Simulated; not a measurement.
SnAu: how the half-step-shifted k-point mesh moves the results

Method: DFT PBEsol, scalar-relativistic, plane waves, PAW.

```
CELL_PARAMETERS angstrom
4.31400 0.00000 0.00000
-2.15700 3.73603 0.00000
0.00000 0.00000 5.51200
ATOMIC_POSITIONS crystal
Sn 0.33333 0.66667 0.25000
Sn 0.66667 0.33333 0.75000
Au 0.00000 0.00000 0.00000
Au 0.00000 0.00000 0.50000
```

```
plane-wave cutoff : 420 eV
occupation rule   : Gaussian smearing, 0.1 eV
spin treatment    : unpolarised
```

The atoms are held and the half-step-shifted k-point mesh is swept. Energies are extrapolated to zero smearing and count from the reference run, 12×12×8 Γ-centred mesh, Gaussian smearing 0.1 eV. The cell isn't necessarily relaxed at this level. Spin–orbit coupling is left out. Pressure is positive in compression. The shift lowers the symmetry that the mesh keeps.

```
shifted mesh  ΔE (meV/atom) P (GPa) largest change of a force component (eV/Å) irreducible points
       6×6×4          -3.55     1.50                                       0.092                  24
       6×6×6              ?        ?                                           ?                   ?
     12×12×6           0.72     1.48                                       0.005                 126
```

Problem. Fill in the withheld rows.

Solution. The withheld rows:

```csv
shifted mesh,ΔE (meV/atom),P (GPa),largest change of a force component (eV/Å),irreducible points
6×6×6,-2.25,1.62,0.041,36
```

Cost: 3 runs of about 0.86 core-minutes in all, on Intel Xeon Processor @ 2.50GHz (Skylake/Cascade Lake) (shared hosts).